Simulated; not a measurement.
Calculated gradients around a point defect for WS2 with Br replacing S

Defect: Br replacing S, cell charge +1, 54 atoms; a supercell of WS2 (space group P6_3/mmc) built from a COD entry, with the ions relaxed around the defect (PBE).

Space group P3m1 (No. 156); a = 9.5400, c = 12.5000 Å, γ = 120.00°.

| site | Wyckoff | site symmetry | x | y | z |
| --- | --- | --- | --- | --- | --- |
| W1 | 1a | 3m. | 0.0000 | 0.0000 | 0.2495 |
| W2 | 6e | 1 | 0.9998 | 0.3334 | 0.2496 |
| W6 | 1b | 3m. | 0.3333 | 0.6667 | 0.2497 |
| W8 | 1c | 3m. | 0.6667 | 0.3333 | 0.2497 |
| W10 | 3d | .m. | 0.1133 | 0.8867 | 0.7504 |
| W12 | 3d | .m. | 0.1114 | 0.5557 | 0.7514 |
| W14 | 3d | .m. | 0.4434 | 0.2217 | 0.7516 |
| Br | 1a | 3m. | 0.0000 | 0.0000 | 0.6070 |
| S20 | 6e | 1 | 0.9998 | 0.3356 | 0.6255 |
| S24 | 1b | 3m. | 0.3333 | 0.6667 | 0.6256 |
| S26 | 1c | 3m. | 0.6667 | 0.3333 | 0.6264 |
| S28 | 3d | .m. | 0.1111 | 0.8889 | 0.1242 |
| S30 | 3d | .m. | 0.1112 | 0.5556 | 0.1241 |
| S32 | 3d | .m. | 0.4446 | 0.2223 | 0.1241 |
| S37 | 1a | 3m. | 0.0000 | 0.0000 | 0.8718 |
| S38 | 6e | 1 | 0.0012 | 0.3334 | 0.8772 |
| S42 | 1b | 3m. | 0.3333 | 0.6667 | 0.8776 |
| S44 | 1c | 3m. | 0.6667 | 0.3333 | 0.8768 |
| S46 | 3d | .m. | 0.1114 | 0.8886 | 0.3747 |
| S48 | 3d | .m. | 0.1110 | 0.5555 | 0.3751 |
| S50 | 3d | .m. | 0.4445 | 0.2223 | 0.3751 |

One atom of each set is listed.

All values are calculated (DFT, PBE, plane waves and PAW, scalar-relativistic, 420 eV cutoff, Γ-centred 3×3×2 k-points, Fermi–Dirac smearing 0.01 eV, cell charge +1), not measured.

Conventions: |V_zz| ≥ |V_yy| ≥ |V_xx|, η = (V_xx − V_yy)/V_zz, C_Q = eQV_zz/h.

Moments used: Q(79Br) = 308.7 mb; Q(33S) = -69.40 mb. A dash for C_Q marks nuclei without such a moment.

The last gradient column comes from a run on the pure host: its own cell of 6 atoms at the same lattice, PBE, 12×12×3 k-points, ions relaxed with PBE. Small differences can come from the two k-meshes.

(1) List the sites by distance from the defect with their parameters.

Results:

(1) The run is not spin-polarised.

| site | atoms alike | distance (Å) | V_zz (10²¹ V/m²) | η | C_Q (MHz) | V_zz (η) in the pure host |
| --- | --- | --- | --- | --- | --- | --- |
| Br | 1 | 0.00 | 5.74 | 0.00 | 42.8 | S -4.57 (0.00) |
| W10 | 3 | 2.59 | -20.8 | 0.80 | – | -17.56 (0.00) |
| S20 | 6 | 3.21 | -4.49 | 0.13 | 7.54 | -4.57 (0.00) |
| S37 | 1 | 3.31 | -4.59 | 0.00 | 7.70 | -4.57 (0.00) |
| S46 | 3 | 3.44 | -4.30 | 0.01 | 7.22 | -4.57 (0.00) |
| W14 | 3 | 4.08 | -18.30 | 0.03 | – | -17.56 (0.00) |
| W1 | 1 | 4.47 | -17.27 | 0.00 | – | -17.56 (0.00) |
| S38 | 6 | 4.64 | -4.88 | 0.32 | 8.20 | -4.57 (0.00) |
| S50 | 3 | 4.68 | -4.45 | 0.01 | 7.47 | -4.57 (0.00) |
| W6 | 1 | 7.09 | -17.48 | 0.00 | – | -17.56 (0.00) |
| S30 | 3 | 7.75 | -4.49 | 0.01 | 7.54 | -4.57 (0.00) |

The nearest sites are listed, then the nearest (where missing) and the farthest of each element: 11 of 21 sites, with |V_zz| up to 17.75 on the others.

Against the pure host, among the host's own atoms, the gradient tensor moves most on W10 at 2.59 Å, by 19.49 along its most changed direction (V_zz from -17.56 to -20.8); on S30, the farthest listed (7.75 Å), it moves by 0.08.

The impurity has 3 W at 2.59 Å.

The defect repeats with the cell of 54 atoms, so it feels its images. W6 and S30 lie about as near to a second image as to the first, so V_zz and η there (zeros too) aren't those beside a lone defect. The relaxation keeps the site symmetry 3m of the start, so the impurity can move only along its axis; a start off the site could end lower. A uniform background compensates the cell's charge. Without spin–orbit coupling the gradients at and beside W can be off by some per cent, at some sites by more.

Of two timed runs behind this (inputs of 6 to 54 atoms), the shorter took 1.9 min of wall time and the longer 4.5 min, on 1 to 4 threads of Arm Neoverse N1 or Arm Neoverse V2. Launch command of the longer: `dft run input.yaml --threads 4 --pin off --max-ram 8192MiB --backend cpu --events-out ev --progress --plain --runs-dir out`. The machines were shared with other jobs. The program was a development build.
